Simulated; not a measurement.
# In2Te3 (Imm2): settings compared

One crystal, In2Te3, is run at these levels: PBEsol, LDA; tasks: band structure.

Program: an electronic-structure code. These are calculated values, not measurements. Logs are shortened: lines on timing, memory, paths and dates and some standing lists are left out, and cuts for length are marked.

### Step 1. Starting point

It takes space group Imm2 (No. 44, orthorhombic). The conventional cell has a = 4.474 Å, b = 13.414 Å, c = 6.449 Å, α = 90.00°, β = 90.00°, γ = 90.00°. Around Te (site symmetry m) lie 3 In at 2.86 to 2.89 Å. Te (site symmetry mm2) is surrounded by 2 In at 2.76 Å. Around In (site symmetry m) lie 4 Te at 2.76 to 2.89 Å.

The cell is a database's computed one.

### Step 2. Band structure, PBEsol

Contents of input.yaml:

```yaml
crystal:
  lattice:
    - [-2.2370915, 6.706784095, 3.2243583125]
    - [2.2370915, -6.706784095, 3.2243583125]
    - [2.2370915, 6.706784095, -3.2243583125]
  atoms:
    - { symbol: Te, position: [0.370984, 0.0234335, 0.3475505] }
    - { symbol: Te, position: [0.9731835, 0.9731835, 0.0] }
    - { symbol: Te, position: [0.675883, 0.0234335, 0.6524495] }
    - { symbol: In, position: [0.078747, 0.240054, 0.838693] }
    - { symbol: In, position: [0.401361, 0.240054, 0.161307] }
kpoints:
  mp_grid: { grid: [7, 7, 7] }
  band_path:
    path:
      - [0.0, 0.0, 0.0]
      - [0.2778149864, -0.2778149864, -0.2778149864]
      - [0.0855977026, -0.4700322703, -0.0855977026]
      - [0.0, -0.5, 0.0]
      - [-0.25, -0.25, -0.25]
      - [0.0, 0.0, -0.5]
      - [-0.2778149864, 0.2778149864, -0.7221850136]
      - [-0.5, 0.5, -0.5]
    npoints: 10
scf:
  occupations: { method: fermi_dirac, width: 0.05 }
hamiltonian:
  xc: pbesol
  pseudopotentials: { kind: all_electron, lapw: { basis_error: 0.002 } }
output:
  forces: true
  stress: true
  eigenvalues: true
```

Potentials or basis: all-electron LAPW, scalar-relativistic.

The run is started by

```bash
$ dft run input.yaml --threads 4 --pin off --max-ram 12288MiB --backend cpu --events-out ev --progress --plain --runs-dir out
```

Standard output:

```text
Warning: RAYON_NUM_THREADS=4 ignored (pool sized by the plan → 4); use --threads N
LAPW: plane waves up to 7.977 Å⁻¹, error target 2.0e-3 eV per atom; small_component_spin mean_spin; In in spheres of 1.393 Å, 21 of its electrons in bands, Dirac shells []; Te in spheres of 1.371 Å, 24 of its electrons in bands, Dirac shells [] (how accurate: hamiltonian.pseudopotentials.lapw.basis_error, Limitations)
Engine: dft, x86_64-unknown-linux-gnu
Pseudopotentials: kind: all_electron
Pseudopotential: Te, LAPW, valence charge 24, lapw/all_electron/scalar/gaussian/Te, Koelling and Harmon's equation, gaussian nucleus
Pseudopotential: In, LAPW, valence charge 21, lapw/all_electron/scalar/gaussian/In, Koelling and Harmon's equation, gaussian nucleus
Functional definition: PBEsol
  exchange = pbesol_x
  correlation = pbesol_c
Crystal: 5 atoms, lattice volume = 193.509 Å³
Basis set: ecut = 242.4509414700808 eV, 1637 PW (Γ), FFT grids on a1+a2, a2+a3, a3, exchange–correlation at level 2
Bands: 69, of which v1, the nominal top of the filled ones, is band 57 counted from 1 (56 counted from 0)
Symmetry: 4 space group operations
Space group: Imm2 (ITA 44), of the structure as read, at distance tolerance 5.8e-5 Å
k-points: 64 of 343 (time reversal used)
Non-local potential: Te, projectors of the file, none
Non-local potential: In, projectors of the file, none
Initial density: superposition of atomic densities (chi_scale 0.1, normalization cell, long waves kept (reshape's long-wave potential 0.05 eV rms))
Initial wavefunctions: plane waves of lowest kinetic energy (no species holds an atomic orbital)
Functional: x = pbesol(κ = 0.804, μ = 0.12345679012345678), c = pbesol(β = 0.046)
iter 1 solved again at ethr=1.11e-3 eV; its pass at ethr=1.00e-1 eV (dr2=1.26e0 eV) is discarded
SCF iter   1: F=—  HF=-874366.523062 eV  |F-HF|=—  |Δ(HF+E_count)|=         —  Δρ=1.70e-2  dr2=1.26e0  ethr=1.11e-3  ⟨swp⟩=2.0  Hψ=28104  notcnv=0
preconditioner: auto → Resta (q_TF=auto, 2.498 Å⁻¹)  ε∞=2.7  [insulator: Δε(μ)=0.653 eV  Ē_g=13.397 eV  σ=0.050 eV  W_gap=0.99  n_scr=46 (ndim 8)  ℏωp=17.7 eV  f_vac=0.184  D(μ)=0.00/eV (n_scr^D=0)  ε∞_Penn≈2.7]
SCF iter   2: F=—  HF=-874366.161245 eV  |F-HF|=—  |Δ(HF+E_count)|=   3.62e-1  Δρ=8.43e-3  dr2=2.10e-1  ethr=1.11e-3  ⟨swp⟩=3.0  Hψ=13402  notcnv=0
SCF iter   3: F=—  HF=-874366.121191 eV  |F-HF|=—  |Δ(HF+E_count)|=   4.01e-2  Δρ=3.83e-3  dr2=4.58e-2  ethr=1.84e-4  ⟨swp⟩=2.3  Hψ=12726  notcnv=0
iter 4 solved again at ethr=2.58e-6 eV; its pass at ethr=4.02e-5 eV (dr2=2.94e-3 eV) is discarded
SCF iter   4: F=—  HF=-874366.116306 eV  |F-HF|=—  |Δ(HF+E_count)|=         —  Δρ=9.00e-4  dr2=2.94e-3  ethr=2.58e-6  ⟨swp⟩=2.0  Hψ=21719  notcnv=0
the basis was enlarged: its passes take 203.7 KiB over the memory plan, 4 of 4 planned eigensolver slots
SCF iter   5: F=—  HF=-874366.116071 eV  |F-HF|=—  |Δ(HF+E_count)|=   2.35e-4  Δρ=2.94e-4  dr2=3.31e-4  ethr=2.58e-6  ⟨swp⟩=2.2  Hψ=12336  notcnv=0
SCF iter   6: F=—  HF=-874366.116346 eV  |F-HF|=—  |Δ(HF+E_count)|=   2.75e-4  Δρ=1.17e-4  dr2=5.91e-5  ethr=2.90e-7  ⟨swp⟩=3.0  Hψ=12890  notcnv=0
SCF iter   7: F=—  HF=-874366.116390 eV  |F-HF|=—  |Δ(HF+E_count)|=   4.36e-5  Δρ=4.57e-5  dr2=7.50e-6  ethr=5.18e-8  ⟨swp⟩=3.0  Hψ=12920  notcnv=0
SCF iter   8: F=—  HF=-874366.116400 eV  |F-HF|=—  |Δ(HF+E_count)|=   9.92e-6  Δρ=1.20e-5  dr2=5.88e-7  ethr=6.58e-9  ⟨swp⟩=3.0  Hψ=13003  notcnv=0
SCF iter   9: F=-874366.116401 eV  HF=-874366.116400 eV  |F-HF|=4.91e-8  |Δ(HF+E_count)|=   5.88e-7  Δρ=4.00e-6  dr2=6.17e-8  ethr=5.16e-10  ⟨swp⟩=3.0  Hψ=12995  notcnv=0
SCF 1 converged in 9 iterations: F = -874366.116401 eV  dr2 = 6.17e-8
NSCF: frozen V_eff on 71 k-points
SCF converged after 9 iterations
Free energy (F): -874366.116401 eV
Harris-Foulkes:  -874366.116400 eV  (|F-HF|=4.91e-8)
Internal energy: -874366.115266 eV  (E = F + TS)
E sigma→0 (E₀):  -874366.115833 eV
Entropy (-TS):   -0.001135 eV (-0.227 meV/atom)
Fermi energy:    8.247687 eV
--- Per-component energies (eV) ---
  E_band       = -4854.026851
  E_kinetic    = 921260.851865
  E_xc         = -22691.999607
  E_electrostatic = -1772934.967524  (all electrons and nuclei)
  E_smearing   = -0.001135  (= −TS)
  E_closure    = 0.000000  (closes the sum)
  E_atoms      = -874348.489972  (free atoms, spherical and without spin; not in F)
  Σ components = -874366.116401   (vs F -874366.116401, Δ=0.00e0)
  Basis errors (estimates in eV, not in F): energy 9.1e-4 per atom: plane waves 8.4e-4 (4.9e-4 summed), levels above the bands 6.5e-62, relativity 1.2e-8, radial functions 7.7e-5, core shells 1.6e-7; eigenvalues (radial functions only) 1.4e-6; not estimated: angular momenta, meshes, grids; target (lapw.basis_error) 2.0e-3; muffin-tin radii In 1.393 Å, Te 1.371 Å
--- Forces (eV/Å), atoms counted from 1 ---
  atom   1  Te     0.00000000    -0.06364912    -0.04009289
  atom   2  Te     0.00000000     0.00000000     0.10195712
  atom   3  Te     0.00000000     0.06364912    -0.04009289
  atom   4  In     0.00000000     0.02804837    -0.01087772
  atom   5  In     0.00000000    -0.02804837    -0.01087772
  max |Σ_I F_I| component: 1.59e-5 eV/Å
--- Stress (GPa, compression-positive) ---
       -1.792636       0.000000       0.000000
        0.000000      -1.844885       0.000000
        0.000000       0.000000      -1.853367
  P = ⅓ Tr σ = -1.8303 GPa (-18.303 kbar)
--- Band table (eV; the first three rows and the last of 64) ---
  k-point 0: bands = ["-151.1061", "-151.1061", "-150.4455", "-107.4743", "-107.4743", "-101.2339", "-101.2339", "-101.2241", "-101.2241", "-101.1664", "-101.1664", "-100.6230", "-100.5856", "-100.4343", "-66.0085", "-66.0085", "-66.0058", "-66.0058", "-65.9823", "-65.9823", "-28.6867", "-28.6866", "-28.6865", "-28.6864", "-28.6322", "-28.6314", "-28.6223", "-28.6221", "-28.6070", "-28.6068", "-28.0959", "-28.0885", "-27.9506", "-27.9158", "-27.8871", "-6.7782", "-6.7765", "-6.7055", "-6.7053", "-6.7012", "-6.6846", "-6.6502", "-6.6467", "-6.6263", "-6.6262", "-3.7499", "-2.7436", "-2.1312", "2.1195", "3.6229", "4.4192", "4.8807", "5.8778", "6.4071", "7.3842", "7.3844", "8.0715", "8.1930", "9.7729", "10.8795", "11.5649", "11.5714", "11.6977", "13.0281", "13.0920", "13.9673", "14.4850", "14.5132", "14.8789"]
  k-point 1: bands = ["-151.1061", "-151.1061", "-150.4455", "-107.4743", "-107.4743", "-101.2339", "-101.2339", "-101.2241", "-101.2241", "-101.1664", "-101.1664", "-100.6230", "-100.5856", "-100.4343", "-66.0085", "-66.0085", "-66.0058", "-66.0058", "-65.9823", "-65.9823", "-28.6866", "-28.6865", "-28.6865", "-28.6864", "-28.6322", "-28.6314", "-28.6224", "-28.6222", "-28.6070", "-28.6067", "-28.0959", "-28.0885", "-27.9506", "-27.9158", "-27.8870", "-6.7800", "-6.7774", "-6.7157", "-6.7020", "-6.6977", "-6.6851", "-6.6497", "-6.6457", "-6.6289", "-6.6263", "-3.6397", "-2.7059", "-2.1306", "2.1227", "3.5488", "4.5426", "5.0041", "5.4376", "5.8779", "7.1265", "7.1777", "7.5316", "9.0127", "10.2815", "11.0871", "11.4654", "11.5731", "11.7415", "12.4190", "12.9251", "14.0141", "14.3143", "14.5225", "15.0769"]
  k-point 2: bands = ["-151.1061", "-151.1061", "-150.4455", "-107.4743", "-107.4743", "-101.2339", "-101.2339", "-101.2241", "-101.2241", "-101.1664", "-101.1664", "-100.6230", "-100.5856", "-100.4343", "-66.0085", "-66.0084", "-66.0058", "-66.0058", "-65.9823", "-65.9823", "-28.6866", "-28.6865", "-28.6864", "-28.6862", "-28.6322", "-28.6313", "-28.6224", "-28.6222", "-28.6069", "-28.6065", "-28.0959", "-28.0885", "-27.9507", "-27.9159", "-27.8867", "-6.7857", "-6.7814", "-6.7351", "-6.6959", "-6.6932", "-6.6816", "-6.6478", "-6.6447", "-6.6321", "-6.6278", "-3.3414", "-2.6347", "-2.1543", "2.1048", "3.1888", "4.8067", "4.9322", "5.2643", "5.5212", "6.4958", "6.6578", "7.0832", "9.4870", "10.0440", "10.6452", "10.9618", "11.9396", "12.2892", "12.6986", "13.0773", "13.7488", "14.1503", "14.7027", "15.5283"]
  k-point 63: bands = ["-151.1061", "-151.1061", "-150.4455", "-107.4743", "-107.4743", "-101.2339", "-101.2339", "-101.2241", "-101.2241", "-101.1664", "-101.1664", "-100.6230", "-100.5856", "-100.4343", "-66.0085", "-66.0084", "-66.0058", "-66.0058", "-65.9823", "-65.9823", "-28.6868", "-28.6865", "-28.6864", "-28.6864", "-28.6323", "-28.6313", "-28.6224", "-28.6222", "-28.6072", "-28.6065", "-28.0959", "-28.0885", "-27.9506", "-27.9158", "-27.8869", "-6.7887", "-6.7682", "-6.7304", "-6.6934", "-6.6897", "-6.6881", "-6.6538", "-6.6410", "-6.6333", "-6.6218", "-3.3768", "-2.9785", "-2.2741", "2.3998", "3.4103", "5.1759", "5.4261", "5.6209", "6.0780", "6.3640", "6.3769", "7.7630", "9.0961", "9.5010", "10.3272", "10.7750", "11.0641", "12.5578", "12.9227", "13.3576", "13.4960", "14.2497", "14.8006", "15.5562"]
```

Wall time 2.4 min (4 threads of Intel Xeon at 2.50GHz (Skylake/Cascade Lake), shared host); peak memory 1.2 GiB.

What came out:

```
Free energy             : -874366.1164 eV
Pressure                : -1.8 GPa
Largest force           : 0.102 eV/Å
Band gap along the path : none (metal or under the smearing width)
```

Forces on the atoms (eV/Å):
```
Te   0.000 -0.064 -0.040
Te   0.000  0.000  0.102
Te   0.000  0.064 -0.040
In   0.000  0.028 -0.011
In   0.000 -0.028 -0.011
```

Levels at the corners of the path, in eV from the Fermi level:
```
point  band 55  band 56  band 57  band 58  band 59  band 60
    Γ    -0.86    -0.86    -0.18    -0.05     1.53     2.63
    X    -2.35    -1.65    -1.62     0.73     1.16     1.83
    L    -1.90    -1.51    -1.19     0.76     1.66     2.84
    T    -1.78    -1.45    -0.96     0.45     1.76     2.96
    W    -2.30    -1.57    -0.99     0.99     1.52     3.13
    R    -2.32    -1.89    -1.69     0.71     1.47     1.75
   X1    -2.35    -1.65    -1.62     0.73     1.16     1.83
    Z    -1.88    -1.52    -0.11     0.67     1.09     1.39
```

Caveat: spin-orbit coupling is left out, which moves the levels of the heavy elements.

### Step 3. Band structure, LDA

input.yaml: that of step 2 with these lines changed.

```diff
@@ -27,3 +27,3 @@
 hamiltonian:
-  xc: pbesol
+  xc: lda
   pseudopotentials: { kind: all_electron, lapw: { basis_error: 0.002 } }
```

Potentials or basis: all-electron LAPW, scalar-relativistic.

The run is started by

```bash
$ dft run input.yaml --threads 4 --pin off --max-ram 12288MiB --backend cpu --events-out ev --progress --plain --runs-dir out
```

Run time: 2.6 min. Hardware: 4 threads of Intel Xeon at 2.50GHz (Skylake/Cascade Lake), shared host; peak memory 1.2 GiB.

The run converged. Its results:

- Free energy: -874007.2450 eV
- Pressure: -3.0 GPa
- Largest force: 0.221 eV/Å
- Band gap along the path: none (metal or under the smearing width)

Forces in eV/Å, atoms in the order of the input:
```
Te   0.000 -0.134 -0.100
Te   0.000  0.000  0.221
Te   0.000  0.134 -0.100
In   0.000  0.038 -0.011
In   0.000 -0.038 -0.011
```

Stress tensor (GPa, compression positive):
```
-2.80  0.00  0.00
 0.00 -3.03  0.00
 0.00  0.00 -3.03
```

Levels at the corners of the path, in eV from the Fermi level:
| point | band 54 | band 55 | band 56 | band 57 | band 58 | band 59 | band 60 | band 61 |
| --- | --- | --- | --- | --- | --- | --- | --- | --- |
| Γ | -1.82 | -0.85 | -0.85 | -0.16 | -0.14 | 1.49 | 2.62 | 3.29 |
| X | -2.64 | -2.35 | -1.64 | -1.60 | 0.69 | 1.11 | 1.81 | 2.00 |
| L | -2.73 | -1.90 | -1.50 | -1.18 | 0.71 | 1.61 | 2.83 | 3.13 |
| T | -2.75 | -1.77 | -1.44 | -0.94 | 0.39 | 1.72 | 2.95 | 3.45 |
| W | -2.46 | -2.29 | -1.56 | -0.97 | 0.94 | 1.47 | 3.13 | 3.26 |
| R | -2.46 | -2.31 | -1.88 | -1.68 | 0.66 | 1.45 | 1.71 | 2.66 |
| X1 | -2.64 | -2.35 | -1.64 | -1.60 | 0.69 | 1.11 | 1.81 | 2.00 |
| Z | -2.11 | -1.87 | -1.50 | -0.09 | 0.62 | 1.04 | 1.37 | 3.22 |

Caveat: spin-orbit coupling is left out, which moves the levels of the heavy elements.
